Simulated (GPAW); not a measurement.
Mg2Ge:

```xyz
3
Lattice="0.0000 3.1890 3.1890 3.1890 0.0000 3.1890 3.1890 3.1890 0.0000" Properties=species:S:1:pos:R:3 pbc="T T T"
Ge    0.0000    0.0000    0.0000
Mg    4.7835    4.7835    4.7835
Mg    1.5945    1.5945    1.5945
```

Base run:

| Property | Result |
| --- | --- |
| Program | GPAW 26.7.0 |
| Functional | PBE |
| Potentials or basis | GPAW PAW data sets (gpaw-data 1.2.1) |
| Cutoff | 800 eV |
| Basis | pw |
| k mesh | 7 × 7 × 7 |
| Occupations | fermi-dirac, width 0.05 eV |
| Spin | no spin polarisation |

Its results: band gap on the k mesh 0.27 eV, indirect (least direct gap 1.08 eV); pressure 1.1 GPa.

Problem. The run is repeated on the same cell with these changes: functional from PBE to r2SCAN. What comes out?

Solution. Band gap on the k mesh 0.57 eV, indirect (least direct gap 1.65 eV); pressure 0.0 GPa.

r2SCAN gives the wider gap, since meta-GGAs in the generalised Kohn-Sham scheme recover part of the derivative discontinuity.

Caveats: the mesh misses the band edges, which the band path finds closer together; the PAW data sets were made with another functional, which shifts forces and pressure a little (some runs).

Wall times with 3 atoms in the input: PBE band structure, 1.7 min; r2SCAN band structure, 4.8 min. They ran on one thread of AMD EPYC 7R43 (Zen 3). Each time covers all that its run computed. The hosts were shared with other jobs, which can slow a run.
